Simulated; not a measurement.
The system is ZrTiN2.

```
Zr Ti N
1.0
     3.15874    0.00000    0.00000
     0.00000    3.15874    0.00000
     0.00000    0.00000    4.45966
Zr Ti N
1 1 2
Cartesian
  0.0000 0.0000 0.0000
  1.5794 1.5794 2.2298
  1.5794 1.5794 0.0000
  0.0000 0.0000 2.2298
```

The cell comes from a database or a generator and needn't be the stable form of this composition.

* Program: an electronic-structure code
* Task: single point
* Functional: PBEsol
* Potentials or basis: built-in PAW
* Cutoff: 420 eV (not typed: the program's choice for these potentials)
* k mesh: 8 × 8 × 6
* Occupations: fermi-dirac, width 0.05 eV
* Spin: no spin polarisation

On this cell: pressure -9.9 GPa; largest force under 0.003 eV/Å; band gap on the k mesh none (metal or under the smearing width).

The same run follows on a disturbed copy (atoms moved at random, drawn with an rms of 0.05 Å):

```xyz
4
Lattice="3.1587 0.0000 0.0000 0.0000 3.1587 0.0000 0.0000 0.0000 4.4597" Properties=species:S:1:pos:R:3 pbc="T T T"
Zr   -0.0185    0.0119    0.0411
Ti    1.5841    1.5701    2.2257
N     1.6010    1.5867   -0.0233
N     0.0476   -0.0193    2.2920
```

Q: What changes?

A: The energy (extrapolated to zero smearing) moves by +11.7 meV/atom; pressure -9.7 GPa; largest force 0.699 eV/Å; band gap on the k mesh none (metal or under the smearing width).

Forces on the atoms (eV/Å):
```
Zr   0.645 -0.180 -0.200
Ti   0.084  0.057  0.331
N   -0.423 -0.013  0.395
N   -0.307  0.136 -0.526
```

Stress tensor (GPa, compression positive):
```
-10.03  -0.08   0.08
 -0.08  -9.97  -0.02
  0.08  -0.02  -9.11
```

Caveats: the PAW data sets come from PBE, with cores solved anew for the run's functional, which leaves a small shift of forces and pressure.

Of two timed runs behind this (PBEsol single point; inputs of 4 atoms), the shorter took 3.6 s of wall time and the longer 12 s, on one thread of Intel Xeon at 2.3 GHz. Launch command: `dft run input.yaml --threads 1 --pin off --max-ram 3584MiB --backend cpu --events-out ev --progress --plain --runs-dir out`. The hosts were shared with other jobs. The program was a development build.
